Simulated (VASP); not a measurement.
# MgSe (F-43m) in VASP: a series of runs

Runs on MgSe. Level: PBE. Tasks: single point.

Program: VASP 6.6.1. These are calculated values, not measurements. Logs are shortened: lines on timing, memory, paths and dates and some standing lists are left out, and cuts for length are marked.

## Step 1: The crystal as given

The structure is cubic, space group F-43m (No. 216). The conventional cell has a = 5.938 Å, b = 5.938 Å, c = 5.938 Å, α = 90.00°, β = 90.00°, γ = 90.00°. Se (site symmetry -43m) is surrounded by 4 Mg at 2.57 Å. Mg (site symmetry -43m) has 4 Se at 2.57 Å as nearest neighbours.

The cell comes from a database or a generator and needn't be the stable form of this composition.

## Step 2: Single point, PBE

File INCAR:

```
SYSTEM = MgSe
  PREC = Accurate
  ENCUT = 220
  EDIFF = 1E-6
  ISMEAR = 0
  SIGMA = 0.05
  LREAL = .False.
  LASPH = .True.
  NELM = 100
  ALGO = Normal
  ISIF = 2
  LWAVE = .False.
  LCHARG = .False.
  GGA = PE
  ADDGRID = .False.
```

File KPOINTS:

```
Automatic mesh
0
Gamma
  6 6 6
  0 0 0
```

File POSCAR:

```
MgSe
1.0
    0.0000000000      2.9689276942      2.9689276942
    2.9689276942      0.0000000000      2.9689276942
    2.9689276942      2.9689276942      0.0000000000
Se Mg
1 1
Direct
    0.7640400000      0.7256430000      0.7581020000
    0.0099630000     -0.0140250000     -0.0074410000
```

Potentials or basis: VASP PAW PBE potentials, release 64 (Se, Mg).

The run is started by

```
cat potpaw_PBE.64/Se/POTCAR potpaw_PBE.64/Mg/POTCAR > POTCAR
mpirun -np 1 vasp_std > vasp.out
```

OUTCAR:

```text
SYSTEM = MgSe
   PREC = Accurate
   ENCUT = 220
   EDIFF = 1E-6
   ISMEAR = 0
   LREAL = .False.
   LASPH = .True.
   NELM = 100
   ISIF = 2
   GGA = PE

 Found    112 irreducible k-points:

 Following reciprocal coordinates:
            Coordinates               Weight
  0.000000  0.000000  0.000000      1.000000
  0.166667  0.000000  0.000000      2.000000
  0.000000  0.166667  0.000000      2.000000
  0.000000  0.000000  0.166667      2.000000
  0.166667  0.166667  0.166667      2.000000
  0.333333  0.000000  0.000000      2.000000
   k-points           NKPTS =    112   k-points in BZ     NKDIM =    112   number of bands    NBANDS=      8
   number of dos      NEDOS =    301   number of ions     NIONS =      2
   total plane-waves  NPLWV =   8000
   dimension x,y,z NGX =    20 NGY =   20 NGZ =   20
   dimension x,y,z NGXF=    40 NGYF=   40 NGZF=   40
   ions per type =               1   1
   NGX,Y,Z   is equivalent  to a cutoff of   7.92,  7.92,  7.92 a.u.
   NGXF,Y,Z  is equivalent  to a cutoff of  15.84, 15.84, 15.84 a.u.
 SYSTEM =  MgSe
   PREC   = accura    normal or accurate (medium, high low for compatibility)
   ISTART =      0    job   : 0-new  1-cont  2-samecut
   ICHARG =      2    charge: 1-file 2-atom 10-const
   ISPIN  =      1    spin polarized calculation?
   LNONCOLLINEAR =      F non collinear calculations
   LSORBIT =      F    spin-orbit coupling
   LASPH  =      T    aspherical Exc in radial PAW
   ENCUT  =  220.0 eV  16.17 Ry    4.02 a.u.   5.08  5.08  5.08*2*pi/ulx,y,z
   NELM   =    100;   NELMIN=  2; NELMDL= -5     # of ELM steps
   EDIFF  = 0.1E-05   stopping-criterion for ELM
   LREAL  =      F    real-space projection
   EDIFFG = 0.1E-04   stopping-criterion for IOM
   NSW    =      0    number of steps for IOM
   IBRION =     -1    ionic relax: 0-MD 1-quasi-New 2-CG
   NFREE  =      0    steps in history (QN), initial steepest desc. (CG)
   ISIF   =      2    stress and relaxation
   ISYM   =      2    0-nonsym 1-usesym 2-fastsym
   POTIM  = 0.5000    time-step for ionic-motion
   TEBEG  =    0.0;   TEEND  =   0.0 temperature during run
   PSTRESS=    0.0 pullay stress
   NELECT =       8.0000    total number of electrons
   NUPDOWN=      -1.0000    fix difference up-down
   EMIN   =  10.00;   EMAX   =-10.00  energy-range for DOS
   EFERMI =   0.00;   METHOD = LEGACY
   ISMEAR =     0;   SIGMA  =   0.05  broadening in eV -4-tet -1-fermi 0-gaus
   EFERMI_NEDOS =   21; number of points for ismear=-14 and -15
   IALGO  =     38    algorithm
   IMIX   =      4    mixing-type and parameters
     AMIX     =   0.40;   BMIX     =  1.00
     AMIX_MAG =   1.60;   BMIX_MAG =  1.00
  volume/ion in A,a.u.               =      26.17       176.60
  Fermi-wavevector in a.u.,A,eV,Ry     =   0.875310  1.654096 10.424342  0.766168
  Thomas-Fermi vector in A             =   1.994963
   LORBIT       =      0    0 simple, 1 ext, 2 COOP (PROOUT), +10 PAW based schemes
   GGA     = PE    functional components
   LHFCALC =     F    Hartree Fock is set to
   AEXX    =    0.0000 exact exchange contribution
   IVDW    =     0    specifies the selected vdW correction
   LEPSILON=     F    determine dielectric tensor
   LRPA    =     F    only Hartree local field effects (RPA)
 non-spin polarized calculation
 Gauss-broadening in eV      SIGMA  =   0.05
  energy-cutoff  :      220.00
  volume of cell :       52.34
 maximum number of plane-waves:       397
   NGX = 11   NGY = 11   NGZ = 11

 number of electron       8.0000000 magnetization

 Free energy of the ion-electron system (eV)
  ---------------------------------------------------
  ext. energy  EPLUGINS =         0.00000000
  ---------------------------------------------------
  free energy    TOTEN  =        -7.49706493 eV

  energy without entropy =       -7.49706493  energy(sigma->0) =       -7.49706493

 E-fermi :   1.0517     XC(G=0):  -8.1997

 val. band max:        0.7831435113   @ k =   0.0000   0.0000   0.0000
 cond. band min:       3.3542250500   @ k =   0.0000   0.0000   0.0000
 fundamental gap:      2.5710815387
 Fermi energy:         1.0517487551

 k-point     1 :       0.0000    0.0000    0.0000
  band No.  band energies     occupation
      1     -10.9211      2.00000
      2       0.6241      2.00000
      3       0.6906      2.00000
      4       0.7831      2.00000
      5       3.3542      0.00000
      6       7.8124      0.00000
      7       7.8283      0.00000
      8       7.8457      0.00000

 k-point     2 :       0.1667    0.0000    0.0000
  band No.  band energies     occupation
      1     -10.7944      2.00000
      2      -0.4684      2.00000
      3       0.5234      2.00000
      4       0.6537      2.00000
      5       4.4374      0.00000
      6       7.6301      0.00000
      7       8.0454      0.00000
      8       8.1211      0.00000

 k-point     3 :       0.0000    0.1667    0.0000
  band No.  band energies     occupation
      1     -10.7932      2.00000
      2      -0.5274      2.00000
      3       0.5703      2.00000
      4       0.6747      2.00000
      5       4.4343      0.00000
      6       7.6388      0.00000
      7       8.0646      0.00000
      8       8.1333      0.00000

 k-point     4 :       0.0000    0.0000    0.1667
  band No.  band energies     occupation
      1     -10.7953      2.00000
      2      -0.4203      2.00000
      3       0.5248      2.00000
      4       0.5973      2.00000
      5       4.4396      0.00000
      6       7.6346      0.00000
      7       8.0412      0.00000
      8       8.0887      0.00000

 k-point     5 :       0.1667    0.1667    0.1667
  band No.  band energies     occupation
      1     -10.7933      2.00000
      2      -0.5232      2.00000
      3       0.5656      2.00000
      4       0.6745      2.00000
      5       4.4345      0.00000
      6       7.6377      0.00000
      7       8.0617      0.00000
      8       8.1344      0.00000

 k-point     6 :       0.3333    0.0000    0.0000
  band No.  band energies     occupation
      1     -10.5156      2.00000
      2      -1.9210      2.00000
      3       0.3424      2.00000
      4       0.4709      2.00000
      5       4.9902      0.00000
      6       7.8153      0.00000
      7       7.9571      0.00000
      8       8.4125      0.00000

 [... further k-points ...]

------------------------ aborting loop because EDIFF is reached ----------------------------------------

  FORCE on cell =-STRESS in cart. coord.  units (eV):
  Direction    XX          YY          ZZ          XY          YZ          ZX
  --------------------------------------------------------------------------------------
  -------------------------------------------------------------------------------------
  Total        0.3774927      0.3492076      0.3765974     -0.0993218      0.0780338      0.3458954
  in kB       11.5555424     10.6896964     11.5281341     -3.0403693      2.3887147     10.5883060
  external PRESSURE =      11.2577910 kB  Pullay stress =       0.0000000 kB

 VOLUME and BASIS-vectors are now :
 -----------------------------------------------------------------------------
  energy-cutoff  :      220.00
  volume of cell :       52.34
      direct lattice vectors                 reciprocal lattice vectors
     0.000000000  2.968927694  2.968927694    -0.168410972  0.168410972  0.168410972
     2.968927694  0.000000000  2.968927694     0.168410972 -0.168410972  0.168410972
     2.968927694  2.968927694  0.000000000     0.168410972  0.168410972 -0.168410972

 POSITION                                       TOTAL-FORCE (eV/Angst)
 -----------------------------------------------------------------------------------
      4.40513      4.51913      4.42276        -0.062225     -0.295220      0.081431
      5.87412      2.97642      2.95687         0.062225      0.295220     -0.081431
 -----------------------------------------------------------------------------------
    total drift:                               -0.000208      0.000001      0.000263

  FREE ENERGIE OF THE ION-ELECTRON SYSTEM (eV)
  ---------------------------------------------------
  free  energy   TOTEN  =        -7.4970649337 eV

  energy  without entropy=       -7.4970649337  energy(sigma->0) =       -7.49706493
```

Wall time 5.7 s (1 thread of Intel Xeon 6975P-C (Granite Rapids), shared host); peak memory 0.13 GiB.

These settings aren't checked as converged: the numbers below hold their error.

What came out:

* Free energy: -7.4971 eV
* Largest force: 0.313 eV/Å
* Band gap on the k mesh: 2.57 eV, direct

Caveat: the cutoff is under 1.25 times the usual one of these potentials, so pressure, stress and relaxed cells hold a basis-set (Pulay) error.

## Step 3: Single point, PBE

INCAR, as its differences from that of step 2:

```diff
@@ -2,3 +2,3 @@
   PREC = Accurate
-  ENCUT = 220
+  ENCUT = 340
   EDIFF = 1E-6
```

File KPOINTS:

```
Automatic mesh
0
Gamma
  5 5 5
  0 0 0
```

File POSCAR:

```
MgSe
1.0
    0.0000000000      2.9689276942      2.9689276942
    2.9689276942      0.0000000000      2.9689276942
    2.9689276942      2.9689276942      0.0000000000
Se Mg
1 1
Direct
    0.7500000000      0.7500000000      0.7500000000
    0.0000000000      0.0000000000      0.0000000000
```

Potentials or basis: VASP PAW PBE potentials, release 64 (Se, Mg).

The run is started by

```
cat potpaw_PBE.64/Se/POTCAR potpaw_PBE.64/Mg/POTCAR > POTCAR
mpirun -np 1 vasp_std > vasp.out
```

Wall time 3.1 s (1 thread of Intel Xeon 6975P-C (Granite Rapids), shared host); peak memory 0.14 GiB.

These settings aren't checked as converged: the numbers below hold their error.

Results:

```
Free energy            : -7.5092 eV
Pressure               : 1.3 GPa
Band gap on the k mesh : 2.66 eV, direct
```

## Step 4: Single point, PBE

INCAR is that of step 3.

KPOINTS is that of step 3.

File POSCAR:

```
MgSe
1.0
    0.0000000000      2.9689276942      2.9689276942
    2.9689276942      0.0000000000      2.9689276942
    2.9689276942      2.9689276942      0.0000000000
Se Mg
1 1
Direct
    0.7640400000      0.7256430000      0.7581020000
    0.0099630000     -0.0140250000     -0.0074410000
```

The run is started by

```
cat potpaw_PBE.64/Se/POTCAR potpaw_PBE.64/Mg/POTCAR > POTCAR
mpirun -np 1 vasp_std > vasp.out
```

Run time: 7.8 s. Hardware: 1 thread of Intel Xeon 6975P-C (Granite Rapids), shared host; peak memory 0.15 GiB.

The run converged, but some of its settings lie outside the range that counts as converged, so its numbers aren't taken as properties of the crystal.

Results:

```yaml
Free_energy: -7.4993 eV
Pressure: 1.4 GPa
Largest_force: 0.310 eV/Å
Band_gap_on_the_k_mesh: 2.57 eV, direct
```

## Step 5: The reference run

An earlier run on the cell as given: functional PBE; potentials or basis VASP PAW PBE potentials, release 64 (Se, Mg); cutoff 520 eV; k mesh 8 × 8 × 8; occupations fermi-dirac, width 0.05 eV; no spin polarisation.

* Pressure: 1.3 GPa
* Band gap on the k mesh: 2.66 eV, direct
